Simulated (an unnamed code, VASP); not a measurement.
Given: the input of a run of the unnamed code on SbPt.

File input.yaml:

```yaml
crystal:
  lattice:
    - [4.1472855634, 0.0, 0.0]
    - [-2.0736427817, 3.5916546547, 0.0]
    - [0.0, 0.0, 5.5062262213]
  atoms:
    - { symbol: Pt, position: [0.0, 0.0, 0.5] }
    - { symbol: Pt, position: [0.0, 0.0, 0.0] }
    - { symbol: Sb, position: [0.6666666667, 0.3333333333, 0.75] }
    - { symbol: Sb, position: [0.3333333333, 0.6666666667, 0.25] }
hamiltonian:
  xc: pbe
  pseudopotentials: { kind: paw }
kpoints:
  mp_grid: { grid: [8, 8, 5] }
scf:
  occupations: { method: fermi_dirac, width: 0.05 }
output:
  forces: true
  stress: true
  eigenvalues: true
```

Potentials or basis: unnamed-code PAW.

Launch:

```sh
$ dft run input.yaml --threads 2 --pin off --max-ram 5120MiB --backend cpu --events-out ev --progress --plain --runs-dir out
```

Set up the same calculation for VASP 6.6.1. Potentials there: VASP PAW PBE potentials, release 64 (Pt, Sb).

As run (the cutoff follows the program's own potentials):

The input INCAR:

```
PREC     = Accurate       # precision mode
ENCUT    = 520            # plane-wave cutoff, eV
EDIFF    = 1E-7           # SCF threshold, eV
ISMEAR   = -1             # smearing method
SIGMA    = 0.05           # smearing width, eV
LREAL    = F              # projectors in reciprocal space
LASPH    = T              # aspherical terms in the spheres
NELM     = 80             # most SCF steps
ALGO     = Normal         # electronic algorithm
ISIF     = 2              # what is computed and relaxed
LWAVE    = F              # write WAVECAR
LCHARG   = F              # write CHGCAR
GGA      = PE             # functional
NBANDS   = 23             # bands
```

KPOINTS

```
regular mesh
0
Gamma
  8 8 5
```

Contents of POSCAR:

```
SbPt
1.0
    4.1472855634      0.0000000000      0.0000000000
   -2.0736427817      3.5916546547      0.0000000000
    0.0000000000      0.0000000000      5.5062262213
Pt Sb
2 2
Direct
    0.0000000000      0.0000000000      0.5000000000
    0.0000000000      0.0000000000      0.0000000000
    0.6666666667      0.3333333333      0.7500000000
    0.3333333333      0.6666666667      0.2500000000
```

Potentials or basis: VASP PAW PBE potentials, release 64 (Pt, Sb).

Command:

```sh
$ cat potpaw_PBE.64/Pt/POTCAR potpaw_PBE.64/Sb/POTCAR > POTCAR
$ mpirun -np 1 vasp_std > vasp.out
```

Both were run:

|  | VASP | unnamed code | unnamed code less VASP |
| --- | --- | --- | --- |
| gap on the k mesh at the Fermi level (eV) | none | none | - |
| pressure (GPa) | 6.1 | 6.5 | +0.41 |
| largest component of the traceless stress (GPa) | 0.12 | 0.12 | +0.004 |

A gap of «none» marks a metal or a gap that the smearing closes. With one functional, cell and mesh, what is left measures potentials, basis and numerics. The two sets of potentials don't hold the same shells in valence.

The runs have no spin-orbit coupling, so splittings on Pt, Sb are missing.

Time and hardware:

- unnamed code: 2.4 s of wall time on 2 threads of an Arm Neoverse V2, started by `dft run input.yaml --threads 2 --pin off --max-ram 5120MiB --backend cpu --events-out ev --progress --plain --runs-dir out`.

Each run was timed once on a shared host, so it is rough. A time includes anything else that the run computed. The unnamed code was a development build.
